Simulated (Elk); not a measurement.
Density of states of TiGa

```cif
data_structure
_symmetry_space_group_name_H-M 'P4/mmm'
_symmetry_Int_Tables_number 123
_cell_length_a 2.7960
_cell_length_b 2.7960
_cell_length_c 3.9529
_cell_angle_alpha 90.000
_cell_angle_beta 90.000
_cell_angle_gamma 90.000
_cell_volume 30.90
loop_
_atom_site_label
_atom_site_type_symbol
_atom_site_symmetry_multiplicity
_atom_site_Wyckoff_symbol
_atom_site_fract_x
_atom_site_fract_y
_atom_site_fract_z
_atom_site_occupancy
Ti1 Ti 1 d 0.50000 0.50000 0.50000 1
Ga1 Ga 1 a 0.00000 0.00000 0.00000 1
```

The runs use the primitive cell with vectors (2.796, 0.000, 0.000), (0.000, 2.796, 0.000), (0.000, 0.000, 3.953) Å, to which the k mesh refers.

Structure from Materials Project entry mp-2767 (possibly hypothetical), not relaxed further.

Spin polarisation is left out, and whether a magnetic state lies lower isn't shown here.

Computed with Elk 11.2.3 with local patches, DFT, PBE, all-electron APW+lo, Dirac cores, scalar-relativistic bands.

Sampling and basis: a Γ-centred 10×10×7 k mesh, Fermi–Dirac smearing of 0.0272 eV, R·Kmax = 8 on the mean sphere radius, lmax = 10, no spin polarisation; no run of a second program bears this one out, and levels, gaps and moments can depend on Elk's basis and start.

States per eV and cell, averaged over 0.4 eV, from -9.8 to 5.9 eV, with energies (bin centres) from the Fermi level; empty bins are left out. The partial columns, the largest 5 alone, are parts inside the muffin-tin spheres by angular momentum, or the part between the spheres (interstitial), summed over atoms of an element.

```
E (eV)  total  Ti d  interstitial  Ga p  Ga s  Ti p
  -9.7   0.16  0.00          0.07  0.00  0.07  0.00
  -9.3   0.24  0.00          0.10  0.01  0.11  0.01
  -8.9   0.32  0.00          0.13  0.01  0.15  0.01
  -8.5   0.37  0.01          0.15  0.01  0.17  0.01
  -8.1   0.37  0.01          0.15  0.02  0.16  0.01
  -7.7   0.37  0.01          0.15  0.02  0.16  0.01
  -7.4   0.39  0.01          0.15  0.03  0.16  0.01
  -7.0   0.41  0.02          0.16  0.03  0.17  0.01
  -6.6   0.48  0.03          0.18  0.03  0.20  0.02
  -6.2   0.52  0.04          0.19  0.03  0.23  0.02
  -5.8   0.43  0.04          0.15  0.03  0.18  0.01
  -5.4   0.32  0.03          0.12  0.03  0.12  0.01
  -5.0   0.30  0.03          0.11  0.03  0.09  0.01
  -4.7   0.32  0.04          0.13  0.05  0.07  0.01
  -4.3   0.38  0.05          0.16  0.07  0.06  0.01
  -3.9   0.43  0.05          0.19  0.09  0.04  0.01
  -3.5   0.54  0.06          0.25  0.13  0.02  0.02
  -3.1   0.82  0.12          0.37  0.20  0.02  0.04
  -2.7   1.20  0.26          0.50  0.28  0.03  0.05
  -2.3   1.30  0.36          0.52  0.28  0.02  0.05
  -2.0   1.60  0.49          0.62  0.34  0.02  0.08
  -1.6   1.51  0.53          0.55  0.30  0.01  0.07
  -1.2   1.08  0.44          0.36  0.20  0.01  0.04
  -0.8   1.34  0.76          0.36  0.14  0.01  0.04
  -0.4   1.74  1.13          0.42  0.09  0.00  0.04
   0.0   1.61  1.04          0.38  0.09  0.01  0.03
   0.4   1.26  0.82          0.28  0.06  0.01  0.02
   0.7   1.10  0.71          0.24  0.04  0.03  0.02
   1.1   1.97  1.35          0.38  0.07  0.04  0.04
   1.5   2.89  2.15          0.47  0.08  0.04  0.04
   1.9   3.22  2.55          0.44  0.07  0.03  0.04
   2.3   2.26  1.81          0.28  0.05  0.03  0.03
   2.7   1.47  1.07          0.21  0.06  0.05  0.04
   3.1   1.31  0.88          0.20  0.08  0.07  0.04
   3.4   1.50  0.91          0.24  0.14  0.11  0.05
   3.8   1.73  1.08          0.25  0.16  0.14  0.04
   4.2   1.36  0.74          0.22  0.13  0.15  0.04
   4.6   0.85  0.35          0.18  0.12  0.12  0.03
   5.0   0.61  0.23          0.14  0.10  0.07  0.03
   5.4   0.58  0.21          0.15  0.11  0.05  0.03
   5.8   0.66  0.21          0.18  0.13  0.05  0.04
```

Problem. Which of the resolved shells contributes most within 0.3 eV of the Fermi level?

Solution. Ti d, with 64 % of all states there; Ga p follows with 5 %.

Problem. Where is the centre of the filled Ti d states between -15 eV and the top of the filled states?

Solution. -1.55 eV from the Fermi level.

Time and hardware: the Elk run behind this (2 atoms in its input) took 42 s of wall time on one thread of Intel Xeon Platinum 8488C (Sapphire Rapids). The command was `OMP_NUM_THREADS=1 elk`. The host was shared, so the time is rough.
